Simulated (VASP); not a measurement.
Set up this calculation in VASP 6.6.1, as the native input.

```yaml
Task: single point
Functional: LDA
Potentials_or_basis: VASP PAW LDA potentials, release 64 (Ag, O)
Cutoff: 520 eV
k_mesh: 4 × 4 × 4
Occupations: gaussian, width 0.05 eV
Spin: no spin polarisation
Dipole_correction: no
Further_INCAR_settings: ALGO = Fast; EDIFF = 1e-07; NBANDS = 37
```

The structure of Ag2O lies in POSCAR:

```
Ag2O
1.0
    4.7180000000      0.0000000000      0.0000000000
    0.0000000000      4.7180000000      0.0000000000
    0.0000000000      0.0000000000      4.7180000000
Ag O
4 2
Direct
    0.2500000000      0.2500000000      0.2500000000
    0.2500000000      0.7500000000      0.7500000000
    0.7500000000      0.7500000000      0.2500000000
    0.7500000000      0.2500000000      0.7500000000
    0.0000000000      0.0000000000      0.0000000000
    0.5000000000      0.5000000000      0.5000000000
```

These files were run (other wordings do the same):

INCAR

```
ALGO = Fast
EDIFF = 1E-7
ENCUT = 520
GGA = CA
ISIF = 2
ISMEAR = 0
LASPH = T
LCHARG = F
LREAL = F
LWAVE = F
NBANDS = 37
NELM = 100
PREC = Accurate
SIGMA = 0.05
```

KPOINTS

```
k-points
0
Gamma
  4 4 4
```

Potentials or basis: VASP PAW LDA potentials, release 64 (Ag, O).

Launch:

```bash
$ cat potpaw_LDA.64/Ag/POTCAR potpaw_LDA.64/O/POTCAR > POTCAR
$ mpirun -np 1 vasp_std > vasp.out
```

It gave:

* Pressure: -4.5 GPa
* Band gap on the k mesh: none (metal or under the smearing width)

Wall time 29 s on 1 thread of Intel(R) Xeon(R) 6975P-C (Granite Rapids), with other jobs on the host, peak memory 0.18 GiB.
